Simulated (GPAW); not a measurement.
# TiP (P6_3/mmc) in GPAW: further runs, part 2 of 2

GPAW 26.7.0. Earlier steps stand in the parts before.

## Step 4: Relaxation of cell and atoms, PBEsol, target pressure 5 GPa, at which the enthalpy is minimised

File run.py:

```python
from ase import Atoms
from ase.filters import FrechetCellFilter
from ase.io import write
from ase.optimize import BFGS
from ase.units import GPa
from gpaw import GPAW, PW, setup_paths

setup_paths.insert(0, '.')

atoms = Atoms(['Ti', 'Ti', 'P', 'P'],
              cell=[[4.2339101657, 0.0, 0.0],
                    [-2.1169550828, 3.6666737608, 0.0],
                    [0.0, 0.0, 4.870924]],
              scaled_positions=[[0.3333333333, 0.6666666667, 0.25],
                                [0.6666666667, 0.3333333333, 0.75],
                                [0.6666666667, 0.3333333333, 0.25],
                                [0.3333333333, 0.6666666667, 0.75]],
              pbc=True)

calc = GPAW(mode=PW(600),
            xc='PBEsol',
            kpts={'size': (5, 5, 4), 'gamma': True},
            occupations={'name': 'fermi-dirac', 'width': 0.05},
            nbands=33,
            convergence={'density': 1e-05, 'forces': 0.0001},
            maxiter=150,
            txt='gpaw.txt')
atoms.calc = calc
opt = BFGS(FrechetCellFilter(atoms, scalar_pressure=5 * GPa), trajectory='relax.traj', logfile='-')
done = opt.run(fmax=0.02, steps=60)
calc.write('gs.gpw')
write('result.traj', atoms)
print('Converged:', done)
print('Cell:', atoms.cell.cellpar().round(4))
print('Volume:', round(atoms.get_volume(), 4))
print(atoms.get_scaled_positions().round(5))
```

Potentials or basis: PAW data sets generated in the run's folder for this functional, pw.

Run with:

```
$ gpaw-setup -f PBEsol P Ti
$ OMP_NUM_THREADS=1 python run.py
```

gpaw.txt:

```text
__  _  _
 | _ |_)|_||  |
 |__||  | ||/\| - 26.7.0

Input parameters:
  mode=PW(ecut=600.0),
  convergence={'density': 1e-05, 'forces': 0.0001},
  kpts=MonkhorstPack(size=(5, 5, 4), gamma=True),
  maxiter=150,
  nbands=33,
  occupations=Occupations(name='fermi-dirac', width=0.05),
  xc=XC(name='PBEsol')

Diagonalizing LCAO Hamiltonian
Converting LCAO to pw mode

        P   Ti

        Ti  P

Atoms  # Å, Bohr magnetons
|   | symbol |         x |        y |        z |    initial magnetic moments |
|---|--------|-----------|----------|----------|-----------------------------|
| 0 |     Ti | -0.000000 | 2.444449 | 1.217731 | ( 0.0000,  0.0000,  0.0000) |
| 1 |     Ti |  2.116955 | 1.222225 | 3.653193 | ( 0.0000,  0.0000,  0.0000) |
| 2 |      P |  2.116955 | 1.222225 | 1.217731 | ( 0.0000,  0.0000,  0.0000) |
| 3 |      P | -0.000000 | 2.444449 | 3.653193 | ( 0.0000,  0.0000,  0.0000) |

Unit cell  # Å
| periodic |         x |        y |        z |  lengths |     angles |
|----------|-----------|----------|----------|----------|------------|
|      yes |  4.233910 | 0.000000 | 0.000000 | 4.233910 |  90.000000 |
|      yes | -2.116955 | 3.666674 | 0.000000 | 4.233910 |  90.000000 |
|      yes |  0.000000 | 0.000000 | 4.870924 | 4.870924 | 120.000000 |

Number of symmetries: 12
Symmetry operations  # r_c * U_cc + t_c -> r_c
|    | kind |            matrix            |
|----|------|------------------------------|
|  0 |  σ   |  1, 1, 0,  0,-1, 0,  0, 0, 1 |
|  1 |  S6  |  1, 1, 0, -1, 0, 0,  0, 0,-1 |
|  2 |  E   |  1, 0, 0,  0, 1, 0,  0, 0, 1 |
|  3 |  C2  |  1, 0, 0, -1,-1, 0,  0, 0,-1 |
|  4 |  C2  |  0, 1, 0,  1, 0, 0,  0, 0,-1 |
|  5 |  C3  |  0, 1, 0, -1,-1, 0,  0, 0, 1 |
|  6 |  S6  |  0,-1, 0,  1, 1, 0,  0, 0,-1 |
|  7 |  σ   |  0,-1, 0, -1, 0, 0,  0, 0, 1 |
|  8 |  σ   | -1, 0, 0,  1, 1, 0,  0, 0, 1 |
|  9 |  i   | -1, 0, 0,  0,-1, 0,  0, 0,-1 |
| 10 |  C3  | -1,-1, 0,  1, 0, 0,  0, 0, 1 |
| 11 |  C2  | -1,-1, 0,  0, 1, 0,  0, 0,-1 |
[... 134 lines left out ...]
SCF iterations
|iter     | |      energy | eigst |  dens |force |
|---------|-|-------------|-------|-------|------|
|iter:   1| |  -30.249470 | +0.38 |       |      |
|iter:   2| |  -30.026866 | -2.03 | -1.06 |      |
|iter:   3| |  -29.465084 | -1.50 | -1.13 |      |
|iter:   4| |  -29.449163 | -2.58 | -1.55 |      |
|iter:   5| |  -29.441931 | -2.99 | -1.82 |      |
|iter:   6| |  -29.442526c| -4.29 | -2.44 |      |
|iter:   7| |  -29.442535c| -5.36 | -3.15 |      |
|iter:   8| |  -29.442538c| -6.46 | -3.79 |      |
|iter:   9| |  -29.442538c| -7.79c| -4.65 |      |
|iter:  10| |  -29.442538c| -8.27c| -5.24c|      |
|iter:  11| |  -29.442538c| -8.83c| -5.87c|-3.69 |
|iter:  12| |  -29.442538c| -9.34c| -6.29c|-4.71c|

Converged in 12 steps
Energy contributions relative to reference atoms: (reference = -64969.278781)

Energy contributions:
  Kinetic:          26.277444
  Coulomb:         -26.208555
  Zero:             -0.063066
  External:          0.000000
  Xc:              -29.421012
  Entropy:          -0.054700
  Spinorbit:         0.000000
  ----------------------------
  Free energy:     -29.469888
  Extrapolated:    -29.442538

dipole moment: (0.000002, 0.000003, 0.000004)  # |e|*Ang
[... 48 lines left out ...]
        Ti  P

Atoms  # Å, Bohr magnetons
|   | symbol |         x |        y |        z |    initial magnetic moments |
|---|--------|-----------|----------|----------|-----------------------------|
| 0 |     Ti | -0.000000 | 2.435850 | 1.213439 | ( 0.0000,  0.0000,  0.0000) |
| 1 |     Ti |  2.109508 | 1.217925 | 3.640318 | ( 0.0000,  0.0000,  0.0000) |
| 2 |      P |  2.109508 | 1.217925 | 1.213439 | ( 0.0000,  0.0000,  0.0000) |
| 3 |      P | -0.000000 | 2.435850 | 3.640318 | ( 0.0000,  0.0000,  0.0000) |

Unit cell  # Å
| periodic |         x |        y |        z |  lengths |     angles |
|----------|-----------|----------|----------|----------|------------|
|      yes |  4.219016 | 0.000000 | 0.000000 | 4.219016 |  90.000000 |
|      yes | -2.109508 | 3.653775 | 0.000000 | 4.219016 |  90.000000 |
|      yes |  0.000000 | 0.000000 | 4.853758 | 4.853758 | 120.000000 |

Number of symmetries: 12
Symmetry operations  # r_c * U_cc + t_c -> r_c
|    | kind |            matrix            |
|----|------|------------------------------|
|  0 |  σ   |  1, 1, 0,  0,-1, 0,  0, 0, 1 |
|  1 |  S6  |  1, 1, 0, -1, 0, 0,  0, 0,-1 |
|  2 |  E   |  1, 0, 0,  0, 1, 0,  0, 0, 1 |
|  3 |  C2  |  1, 0, 0, -1,-1, 0,  0, 0,-1 |
|  4 |  C2  |  0, 1, 0,  1, 0, 0,  0, 0,-1 |
|  5 |  C3  |  0, 1, 0, -1,-1, 0,  0, 0, 1 |
|  6 |  S6  |  0,-1, 0,  1, 1, 0,  0, 0,-1 |
|  7 |  σ   |  0,-1, 0, -1, 0, 0,  0, 0, 1 |
|  8 |  σ   | -1, 0, 0,  1, 1, 0,  0, 0, 1 |
|  9 |  i   | -1, 0, 0,  0,-1, 0,  0, 0,-1 |
| 10 |  C3  | -1,-1, 0,  1, 0, 0,  0, 0, 1 |
| 11 |  C2  | -1,-1, 0,  0, 1, 0,  0, 0,-1 |
[... 171 lines left out ...]
|         10 |         2.850 |     2.000 |
|         11 |         3.534 |     2.000 |
|         12 |         3.534 |     2.000 |
|         13 |         4.151 |     2.000 |
|         14 |         4.151 |     2.000 |
|         15 |         6.419 |     2.000 |
[... 8 lines left out ...]
|         24 |        11.158 |     0.000 |
|         25 |        11.467 |     0.000 |
|        ... |               |           |
|         32 |        17.294 |     0.000 |

No gap
No difference between direct/indirect transitions

Stress tensor  # eV/Ang^3
|         x |         y |        z |
|-----------|-----------|----------|
|  0.014708 | -0.000000 | 0.000000 |
| -0.000000 |  0.014708 | 0.000000 |
|  0.000000 |  0.000000 | 0.013494 |

Forces  # eV/Ang
|        x |        y |        z |
|----------|----------|----------|
|  0.00000 | -0.00000 |  0.00000 |  # Ti   0
| -0.00000 |  0.00000 | -0.00000 |  # Ti   1
|  0.00000 | -0.00000 |  0.00000 |  # P    2
| -0.00000 |  0.00000 | -0.00000 |  # P    3

Interpolating wave functions to new cell

        P   Ti

        Ti  P

Atoms  # Å, Bohr magnetons
|   | symbol |         x |        y |        z |    initial magnetic moments |
|---|--------|-----------|----------|----------|-----------------------------|
| 0 |     Ti | -0.000000 | 2.382158 | 1.187391 | ( 0.0000,  0.0000,  0.0000) |
| 1 |     Ti |  2.063010 | 1.191079 | 3.562174 | ( 0.0000,  0.0000,  0.0000) |
| 2 |      P |  2.063010 | 1.191079 | 1.187391 | ( 0.0000,  0.0000,  0.0000) |
| 3 |      P | -0.000000 | 2.382158 | 3.562174 | ( 0.0000,  0.0000,  0.0000) |
[... 214 lines left out ...]
No gap
No difference between direct/indirect transitions

Stress tensor  # eV/Ang^3
|         x |         y |         z |
|-----------|-----------|-----------|
| -0.031484 |  0.000000 | -0.000000 |
|  0.000000 | -0.031484 |  0.000000 |
| -0.000000 |  0.000000 | -0.041432 |

Forces  # eV/Ang
|        x |       y |        z |
|----------|---------|----------|
| -0.00000 | 0.00000 | -0.00006 |  # Ti   0
|  0.00000 | 0.00000 |  0.00006 |  # Ti   1
|  0.00000 | 0.00000 | -0.00001 |  # P    2
| -0.00000 | 0.00000 |  0.00001 |  # P    3

Interpolating wave functions to new cell

        P   Ti

        Ti  P

Atoms  # Å, Bohr magnetons
|   | symbol |         x |        y |        z |    initial magnetic moments |
|---|--------|-----------|----------|----------|-----------------------------|
| 0 |     Ti | -0.000000 | 2.385240 | 1.189576 | ( 0.0000,  0.0000,  0.0000) |
| 1 |     Ti |  2.065678 | 1.192620 | 3.568730 | ( 0.0000,  0.0000,  0.0000) |
| 2 |      P |  2.065678 | 1.192620 | 1.189576 | ( 0.0000,  0.0000,  0.0000) |
| 3 |      P | -0.000000 | 2.385240 | 3.568729 | ( 0.0000,  0.0000,  0.0000) |
[... 703 lines left out ...]
Stress tensor  # eV/Ang^3
|         x |         y |         z |
|-----------|-----------|-----------|
| -0.030432 |  0.000000 |  0.000000 |
|  0.000000 | -0.030432 | -0.000000 |
|  0.000000 | -0.000000 | -0.030992 |

Forces  # eV/Ang
|        x |        y |        z |
|----------|----------|----------|
|  0.00000 | -0.00000 | -0.00002 |  # Ti   0
| -0.00000 |  0.00000 |  0.00002 |  # Ti   1
|  0.00000 |  0.00000 |  0.00002 |  # P    2
| -0.00000 |  0.00000 | -0.00002 |  # P    3

# Writing to gs.gpw (mode='')
```

What came out:

```yaml
Free_energy: -29.4380 eV
Relaxed_volume: 17.59 Å³/atom
Relaxed_cell: a = 4.126 Å, b = 4.126 Å, c = 4.770 Å, α = 90.00°, β = 90.00°, γ = 120.00°
Space_group_after_relaxing_to_0.05_Å: P6_3/mmc (No. 194)
Energy_change_on_relaxing_the_enthalpy_is_what_falls: +7.2 meV/atom
Ionic_steps: 6
Pressure_after_relaxing: 4.9 GPa
Band_gap_on_the_k_mesh: none (metal or under the smearing width)
```

Step by step:
```tsv
step	energy change (eV)	largest force (eV/Å)	pressure (GPa)	volume (Å³)
1	0.0000	0.0000	-3.37	75.62
2	-0.0122	0.0000	-2.29	74.82
3	0.0413	0.0001	5.58	70.02
4	0.0301	0.0000	4.98	70.33
5	0.0290	0.0000	4.91	70.36
6	0.0290	0.0000	4.91	70.34
```

Final structure:
```
CELL_PARAMETERS angstrom
4.12633 0.00000 0.00000
-2.06317 3.57351 0.00000
0.00000 0.00000 4.77033
ATOMIC_POSITIONS crystal
Ti 0.33333 0.66667 0.25000
Ti 0.66667 0.33333 0.75000
P 0.66667 0.33333 0.25000
P 0.33333 0.66667 0.75000
```

Caveat: the real-space grid changes only in steps as the cell moves.

## Step 5: The runs side by side

| cell | target pressure | gap on the mesh (eV) | pressure (GPa) |
| --- | --- | --- | --- |
| relaxed | - | none | -0.1 |
| relaxed to 2 GPa | 2 GPa | none | 1.9 |
| relaxed to 5 GPa | 5 GPa | none | 4.9 |

Alike in all rows: task relaxation of cell and atoms; level PBEsol; potentials or basis PAW data sets generated in the run's folder for this functional, pw; no spin polarisation; k mesh 5 × 5 × 4; cutoff (eV) 600; smearing fermi-dirac 0.05 eV.

Caveats: the real-space grid changes only in steps as the cell moves.

Total energies depend on the potentials used, so only differences within one code and one set of settings carry meaning.
